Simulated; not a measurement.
HfO2: equation of state with r2SCAN

HfO2:

```
Hf O
1.0
     0.00000    2.55750    2.55750
     2.55750    0.00000    2.55750
     2.55750    2.55750    0.00000
Hf O
1 2
Direct
  0.00000 0.00000 0.00000
  0.75000 0.75000 0.75000
  0.25000 0.25000 0.25000
```

Measurements of this composition are mostly on another form, of space group No. 14.

```json
{
 "Program": "unnamed code",
 "Task": "equation of state",
 "Functional": "r2SCAN",
 "Potentials or basis": "all-electron LAPW, scalar-relativistic",
 "Basis error allowed": "0.002 eV/atom",
 "k mesh": "9 × 9 × 9",
 "Occupations": "fermi-dirac, width 0.05 eV",
 "Spin": "no spin polarisation"
}
```

The equilibrium volume is 10.78 Å³/atom and the bulk modulus is 271 GPa. The pressure derivative of the bulk modulus is 4.2.

Energy against volume, from the lowest point:
```
volume (Å³/atom)  energy (meV/atom)
          10.483               6.96
          10.706               0.00
          10.929               1.17
          11.152               9.63
          11.375              24.62
          11.598              45.50
          11.821              71.66
```

All runs of the series together: 63 s on 2 threads of Intel(R) Xeon(R) Platinum 8375C CPU @ 2.90GHz (Ice Lake) (shared host).

Spin-orbit coupling is left out, which matters for the levels of Hf.
